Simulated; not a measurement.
# BP: ab initio molecular dynamics

Aim: for BP, follow short trajectories in a supercell.

Computed with an electronic-structure code (DFT PBE, scalar-relativistic, plane waves, PAW, unless a step's input says otherwise).

### Step 1. The starting structure

Symmetry: F-43m, No. 216, cubic system. The conventional cell has a = 4.538 Å, b = 4.538 Å, c = 4.538 Å, α = 90.00°, β = 90.00°, γ = 90.00°. B (site symmetry -43m) has 4 P at 1.97 Å as nearest neighbours. Around P (site symmetry -43m) lie 4 B at 1.97 Å.

As a file:

```cif
data_structure
_symmetry_space_group_name_H-M 'F-43m'
_symmetry_Int_Tables_number 216
_cell_length_a 4.5380
_cell_length_b 4.5380
_cell_length_c 4.5380
_cell_angle_alpha 90.000
_cell_angle_beta 90.000
_cell_angle_gamma 90.000
_cell_volume 93.45
loop_
_atom_site_label
_atom_site_type_symbol
_atom_site_symmetry_multiplicity
_atom_site_Wyckoff_symbol
_atom_site_fract_x
_atom_site_fract_y
_atom_site_fract_z
_atom_site_occupancy
B1 B 4 a 0.00000 0.00000 0.00000 1
P1 P 4 d 0.25000 0.75000 0.25000 1
```

No relaxation comes first: the listed cell is the starting point.

### Step 2. Reference: the perfect supercell

input.yaml

```yaml
crystal:
  lattice:
    - [-4.538, 4.538, 0.0]
    - [-4.538, 0.0, 4.538]
    - [0.0, 4.538, 4.538]
  atoms:
    - { symbol: B, position: [0.0, 0.0, 0.0] }
    - { symbol: B, position: [0.5, 0.0, 0.0] }
    - { symbol: B, position: [0.0, 0.5, 0.0] }
    - { symbol: B, position: [0.0, 0.0, 0.5] }
    - { symbol: B, position: [0.5, 0.5, 0.0] }
    - { symbol: B, position: [0.5, 0.0, 0.5] }
    - { symbol: B, position: [0.0, 0.5, 0.5] }
    - { symbol: B, position: [0.5, 0.5, 0.5] }
    - { symbol: P, position: [0.625, 0.625, 0.125] }
    - { symbol: P, position: [0.125, 0.625, 0.125] }
    - { symbol: P, position: [0.625, 0.125, 0.125] }
    - { symbol: P, position: [0.625, 0.625, 0.625] }
    - { symbol: P, position: [0.125, 0.125, 0.125] }
    - { symbol: P, position: [0.125, 0.625, 0.625] }
    - { symbol: P, position: [0.625, 0.125, 0.625] }
    - { symbol: P, position: [0.125, 0.125, 0.625] }
  symmetry: { detect: false }
basis:
  ecutwfc: 420
kpoints:
  mp_grid: { grid: [2, 2, 2], shift: [0.5, 0.5, 0.5] }
hamiltonian:
  xc: pbe
scf:
  occupations: { method: gaussian, width: 0.1 }
output:
  forces: true
  stress: true
  eigenvalues: true
```

The run is started by

```
$ dft run input.yaml --threads 4 --pin off --max-ram 5120MiB --backend cpu --events-out ev --progress --plain --runs-dir out
```

The log of the run, shortened:

```text
Warning: RAYON_NUM_THREADS=4 ignored (pool sized by the plan → 4); use --threads N
[...]
Pseudopotentials: kind: paw
Pseudopotential: B, paw, valence charge 3, recommended cutoff 420 eV (normal), B.paw
Pseudopotential: P, paw, valence charge 5, recommended cutoff 420 eV (normal), P.paw
Functional definition: PBE
[...]
Crystal: 16 atoms, lattice volume = 186.906 Å³
Basis set: ecut = 420 eV, 3695 PW (Γ), exchange–correlation on 90×90×90 points (8 copies of the dense FFT grid, shifted against one another)
Bands: 48, of which v1, the nominal top of the filled ones, is band 32 counted from 1 (31 counted from 0)
Symmetry: 1 space group operations
k-points: 4 of 8 (time reversal used)
[...]
SCF iter   1: F=—  HF=-7299.567164 eV  |F-HF|=—  |Δ(HF+E_count)|=         —  Δρ=3.40e-3  dr2=1.25e-2  ethr=1.77e-3  ⟨swp⟩=9.2  Hψ=1030  notcnv=0  defer=1
[...]
SCF iter   6: F=-7299.567107 eV  HF=-7299.567107 eV  |F-HF|=8.71e-9  |Δ(HF+E_count)|=   5.16e-8  Δρ=5.07e-6  dr2=3.92e-8  ethr=1.56e-10  ⟨swp⟩=10.2  Hψ=713  notcnv=0
[...]
SCF converged after 6 iterations
Free energy (F): -7299.567107 eV
[...]
E sigma→0 (E₀):  -7299.567107 eV
Fermi energy:    9.896458 eV
[...]
--- Forces (eV/Å), atoms counted from 1 ---
  atom   1  B      0.04597085    -0.04598346    -0.04597889
  atom   2  B      0.04597181    -0.04598091    -0.04598092
  atom   3  B      0.04598362    -0.04598880    -0.04598075
  atom   4  B      0.04598290    -0.04597292    -0.04597386
  atom   5  B      0.04597432    -0.04597005    -0.04596344
  atom   6  B      0.04597113    -0.04597284    -0.04597617
  atom   7  B      0.04598125    -0.04599247    -0.04597674
  atom   8  B      0.04597185    -0.04595878    -0.04598287
[...]
--- Stress (GPa, compression-positive) ---
        1.124506       1.687879       1.687871
        1.687879       1.124506      -1.687877
        1.687871      -1.687877       1.124511
  P = ⅓ Tr σ = 1.1245 GPa (11.245 kbar)
--- Band table (eV) ---
[...]
```

Run time: 0.62 s. Hardware: 4 threads of an x86-64 CPU, shared host; peak memory 0.62 GiB.

### Step 3. A trajectory at 800 K

30 steps of 6 fs with no thermostat (constant energy), velocities drawn for 800 K, at 1.02 times the reference volume.

Changes to input.yaml since step 2:

```diff
@@ -2,5 +2,5 @@
   lattice:
-    - [-4.538, 4.538, 0.0]
-    - [-4.538, 0.0, 4.538]
-    - [0.0, 4.538, 4.538]
+    - [-4.568053856, 4.568053856, 0.0]
+    - [-4.568053856, 0.0, 4.568053856]
+    - [0.0, 4.568053856, 4.568053856]
   atoms:
@@ -22,3 +22,2 @@
     - { symbol: P, position: [0.125, 0.125, 0.625] }
-  symmetry: { detect: false }
 basis:
@@ -30,3 +29,5 @@
 scf:
-  occupations: { method: gaussian, width: 0.1 }
+  occupations: { method: fermi_dirac, width: 0.0689 }
+  lower_state_search: "off"
+  convergence: { dr2_threshold: 1.0e-07 }
 output:
@@ -34,2 +35,8 @@
   stress: true
-  eigenvalues: true
+md:
+  timestep: 6.0
+  n_steps: 30
+  ensemble: nve
+  temperature: 800.0
+  initial_velocities: maxwell_boltzmann
+  seed: 31941
```

The run is started by

```
$ dft run input.yaml --threads 4 --pin off --max-ram 5120MiB --backend cpu --events-out ev --progress --plain --runs-dir out
```

The log of the run, shortened:

```text
Warning: md: disabling space-group detection — thermal motion breaks the input geometry's symmetry, so no spatial operation reduces the k-mesh or symmetrises the density; time reversal is kept, so that k and −k are solved as one point where they differ and the mesh holds both, and exact [...]
Warning: output.stress: scf.convergence.dr2_threshold = 1e-7 eV (the SCF's general default) is looser than the 1.6e-9 eV advised for a printed stress (1e-10 eV for each atom of the cell: 16). What an SCF threshold leaves in a stress goes as its square root, and in the free energy as the [...]
Warning: RAYON_NUM_THREADS=4 ignored (pool sized by the plan → 4); use --threads N
[...]
[... 4 set-up lines as earlier in the session ...]
[...]
Crystal: 16 atoms, lattice volume = 190.644 Å³
Basis set: ecut = 420 eV, 3719 PW (Γ), exchange–correlation on 90×90×90 points (8 copies of the dense FFT grid, shifted against one another)
[...]
md step    30: t =   180.00 fs  T =   276.6 K  F+E_penalty+E_count = -7298.42219392 eV  E_kin = 0.536329 eV  conserved = -7297.88586481 eV  P_inst = -0.9725 GPa  (7 SCF iters)
SCF converged after 7 iterations
Free energy (F): -7298.422194 eV
[...]
E sigma→0 (E₀):  -7298.422193 eV
Entropy (-TS):   -0.000002 eV (-0.000 meV/atom)
Fermi energy:    9.628198 eV
[...]
--- Forces (eV/Å), atoms counted from 1 ---
  atom   1  B     -1.60023527     0.19476621     0.06551578
  atom   2  B      1.06116425    -0.30972964     0.30613947
  atom   3  B     -0.95316045    -0.61142340    -0.85950263
  atom   4  B     -0.04366297     0.48227032     0.01540336
  atom   5  B      0.81101276    -0.16631333     0.06635223
  atom   6  B      0.17006787     0.67028681    -1.52080987
  atom   7  B      0.35324191    -1.48540643     0.17207319
  atom   8  B     -1.89410096    -1.61585671     1.70392604
[...]
--- Stress (GPa, compression-positive) ---
       -1.364581       1.647346       0.935471
        1.647346      -1.197858      -2.071131
        0.935472      -2.071132      -1.316545
  P = ⅓ Tr σ = -1.2930 GPa (-12.930 kbar)
--- MD trajectory: 30 steps, t = 0.0 → 180.0 fs ---
  final state: T = 276.6 K   F+E_penalty+E_count = -7298.42219392 eV   E_kin = 0.536329 eV
  conserved energy: peak-to-peak 1.873e-1 eV (1.171e-2 eV/atom) over 180.0 fs
```

It took 20 s on 4 threads of an x86-64 CPU, shared host; peak memory 0.65 GiB.

### Step 4. Along the run

Step by step (energy changes from step 0; pressure with its kinetic part):

```csv
time (fs),T (K),potential (meV/atom),conserved (meV/atom),pressure (GPa)
0.0,800,0.0,0.00,-1.1
6.0,503,43.4,7.35,-0.7
12.0,190,85.6,11.71,-0.4
18.0,336,63.2,6.97,-1.0
24.0,492,40.6,3.31,-1.5
30.0,302,68.0,7.62,-1.1
36.0,243,77.4,9.97,-0.8
42.0,459,44.9,3.59,-1.2
48.0,403,54.7,6.61,-0.9
54.0,283,72.7,10.08,-0.4
60.0,424,52.7,7.10,-0.4
66.0,580,31.9,5.22,-0.7
72.0,508,41.0,5.59,-0.9
78.0,304,69.1,9.01,-0.8
84.0,328,64.1,6.93,-0.9
90.0,442,49.1,5.73,-1.1
96.0,440,50.8,7.14,-1.0
102.0,437,50.7,6.71,-0.8
108.0,390,56.2,6.50,-0.8
114.0,310,67.7,8.34,-0.8
120.0,335,63.3,6.99,-1.0
126.0,390,56.2,6.42,-1.0
132.0,387,56.8,6.76,-0.8
138.0,393,56.4,7.08,-0.9
144.0,408,53.8,6.26,-1.0
150.0,397,56.8,7.97,-0.7
156.0,470,46.9,6.89,-0.5
162.0,546,36.8,5.99,-0.6
168.0,510,41.3,6.08,-0.9
174.0,382,57.9,7.26,-1.0
180.0,277,70.8,7.40,-1.0
```

Positions and forces at chosen times:

```xyz
16
Lattice="-4.568 4.568 0.000 -4.568 0.000 4.568 0.000 4.568 4.568" Properties=species:S:1:pos:R:3:forces:R:3 pbc="T T T" time_fs=120.0 T_K=335
B    -0.070    0.104   -0.063    0.892   -0.515    0.151
B    -2.237    2.238    0.016   -0.846    0.314    0.120
B    -2.229   -0.085    2.256    0.152    1.806    0.714
B     0.015    2.274    2.306    1.130    0.210    1.587
B    -4.560    2.317    2.226    0.079   -0.279   -0.350
B    -2.317    4.618    2.232   -0.127   -0.851    0.527
B    -2.321    2.261    4.548    0.580    0.961   -0.348
B    -4.642    4.437    4.721    0.741    1.170   -1.690
P    -5.725    3.317    3.368    0.541    1.323    1.905
P    -3.428    1.190    3.345    0.174   -0.969    0.453
P    -3.512    3.458    1.043    1.517    0.597    0.429
P    -5.748    5.779    5.712    0.177   -1.593   -0.317
P    -1.093    1.188    1.199   -0.664   -0.701   -0.453
P    -3.353    3.416    5.773   -1.892   -1.175   -0.769
P    -3.369    5.621    3.546   -1.841    0.208   -0.941
P    -1.151    3.476    3.432   -0.613   -0.508   -1.018
16
Lattice="-4.568 4.568 0.000 -4.568 0.000 4.568 0.000 4.568 4.568" Properties=species:S:1:pos:R:3:forces:R:3 pbc="T T T" time_fs=180.0 T_K=277
B     0.117   -0.091    0.046   -1.600    0.195    0.066
B    -2.339    2.324   -0.040    1.061   -0.310    0.306
B    -2.284    0.030    2.330   -0.953   -0.611   -0.860
B    -0.069    2.260    2.178   -0.044    0.482    0.015
B    -4.629    2.276    2.338    0.811   -0.166    0.066
B    -2.253    4.536    2.396    0.170    0.670   -1.521
B    -2.291    2.336    4.590    0.353   -1.485    0.172
B    -4.421    4.706    4.440   -1.894   -1.616    1.704
P    -5.730    3.450    3.390    0.768    1.122    1.496
P    -3.485    1.127    3.477    1.298    0.472   -0.069
P    -3.411    3.337    1.231    0.495    1.169    0.127
P    -5.658    5.750    5.755   -0.956   -1.444   -1.307
P    -1.221    1.037    1.057    1.036    1.374    0.583
P    -3.404    3.419    5.679   -1.033    1.438    0.177
P    -3.404    5.841    3.324   -0.221   -0.972   -0.110
P    -1.131    3.413    3.493    0.708   -0.317   -0.847
```

Pair distribution functions g(r) over the second half, up to half the cell's height:

```
r (Å)   B-P
 1.75   0.0
 1.85   1.1
 1.95  11.5
 2.05   6.4
 2.15   0.3
 2.25   0.0
 2.35   0.0
 2.45   0.0
 2.55   0.0
```

### Step 5. The last frame on a finer mesh

input.yaml

```yaml
crystal:
  lattice:
    - [-4.568053856, 4.568053856, 0.0]
    - [-4.568053856, 0.0, 4.568053856]
    - [0.0, 4.568053856, 4.568053856]
  atoms:
    - { symbol: B, position: [0.9722343123, 0.0022342292, 0.007892846] }
    - { symbol: B, position: [0.5147439002, 0.9972094985, 0.9939671786] }
    - { symbol: B, position: [0.998170437, 0.5017212982, 0.0084135282] }
    - { symbol: B, position: [0.0165585683, 0.9986182362, 0.4782173011] }
    - { symbol: B, position: [0.4999880624, 0.5134375206, 0.9983131654] }
    - { symbol: B, position: [0.4808212891, 0.0124738946, 0.5121424348] }
    - { symbol: B, position: [0.0040873197, 0.4975192291, 0.5072856516] }
    - { symbol: B, position: [0.5129431922, 0.454779266, 0.5172468983] }
    - { symbol: P, position: [0.6336773448, 0.6205843038, 0.1215054318] }
    - { symbol: P, position: [0.1242590278, 0.6387372702, 0.1224395738] }
    - { symbol: P, position: [0.6038481014, 0.1429017021, 0.1265729094] }
    - { symbol: P, position: [0.6187002124, 0.6199007563, 0.6399500882] }
    - { symbol: P, position: [0.1314236695, 0.1358168726, 0.0954821982] }
    - { symbol: P, position: [0.1252251683, 0.6200504021, 0.6231892546] }
    - { symbol: P, position: [0.6480242726, 0.097150179, 0.6305388711] }
    - { symbol: P, position: [0.1150002742, 0.1325390084, 0.6321273814] }
basis:
  ecutwfc: 420
kpoints:
  mp_grid: { grid: [6, 6, 6] }
hamiltonian:
  xc: pbe
scf:
  occupations: { method: fermi_dirac, width: 0.0689 }
output:
  forces: true
  stress: true
  eigenvalues: true
  populations: true
```

The run is started by

```
$ dft run input.yaml --threads 4 --pin off --max-ram 5120MiB --backend cpu --events-out ev --progress --plain --runs-dir out
```

The log of the run, shortened:

```text
Warning: RAYON_NUM_THREADS=4 ignored (pool sized by the plan → 4); use --threads N
[...]
[... 4 set-up lines as earlier in the session ...]
[...]
Crystal: 16 atoms, lattice volume = 190.644 Å³
Basis set: ecut = 420 eV, 3719 PW (Γ), exchange–correlation on 90×90×90 points (8 copies of the dense FFT grid, shifted against one another)
Bands: 48, of which v1, the nominal top of the filled ones, is band 32 counted from 1 (31 counted from 0)
[... 1 set-up line as earlier in the session ...]
Space group: P1 (ITA 1), of the structure as read, at distance tolerance 5.8e-5 Å
k-points: 112 of 216 (time reversal used)
[...]
  atom   4  B     -0.10138358     0.52551049     0.08315329
  atom   5  B      0.75551230    -0.12284973     0.07247940
  atom   6  B      0.12435502     0.74287215    -1.51438927
  atom   7  B      0.33176577    -1.45979302     0.19638779
  atom   8  B     -1.92801946    -1.55140772     1.77950322
[...]
--- Stress (GPa, compression-positive) ---
       -1.309889       0.015190      -0.691170
        0.015191      -1.226854      -0.443582
       -0.691170      -0.443583      -1.234942
  P = ⅓ Tr σ = -1.2572 GPa (-12.572 kbar)
--- Band table (eV; the first three rows and the last of 112) ---
[...]
--- Löwdin populations: 16 sites ---
  site symbol       q [e]
     0      B      3.6704
     1      B      3.6664
     2      B      3.6742
     3      B      3.6426
     4      B      3.7083
     5      B      3.6419
     6      B      3.6793
     7      B      3.6183
     8      P      4.2690
     9      P      4.2617
    10      P      4.2516
    11      P      4.3286
    12      P      4.3013
    13      P      4.2980
    14      P      4.2249
    15      P      4.2601
  spilling = 0.007867 (of n_electrons = 64.000000)
```

Run time: 17 s. Hardware: 4 threads of an x86-64 CPU, shared host; peak memory 1.2 GiB.

Site by site:

```csv
atom,Löwdin electrons
B1,3.67
B2,3.67
B3,3.67
B4,3.64
B5,3.71
B6,3.64
B7,3.68
B8,3.62
P9,4.27
P10,4.26
P11,4.25
P12,4.33
P13,4.30
P14,4.30
P15,4.22
P16,4.26
```

The Löwdin counts miss 0.50 of the 64 electrons, which the atomic orbitals do not span, so they are no charges.

Against the trajectory's mesh the free energy moves by +0.3 meV/atom and the forces by up to 0.140 eV/Å.

### Step 6. What came out

| quantity | value |
| --- | --- |
| mean temperature, second half (800 K run) | 407 K, spread 66 K |
| mean pressure, second half (800 K run) | -0.9 GPa |
| mean potential energy above the perfect cell (800 K run) | 55 meV/atom |
| mean square move, first to last frame (800 K run) | B 0.02, P 0.01 Å² |
| largest change of the conserved energy (800 K run) | 11.71 meV/atom |

**Reading.** Over the second half of the 800 K run the temperature averages 407 K, with a standard deviation of 66 K; without a thermostat part of the starting kinetic energy has gone into potential energy. The conserved energy moves by 11.71 meV/atom, 11.3 % of the kinetic energy at the starting temperature, which is large and points to too long a time step. Among the stored frames no atom gets farther than 0.2 Å from its first place (drift of the whole removed), against a shortest distance of 1.98 Å, so within this short run the atoms stay near their sites. The time step is far too long for these atoms, so these means are no properties of the system. The coarse mesh of the trajectory leaves force errors of up to 0.14 eV/Å.
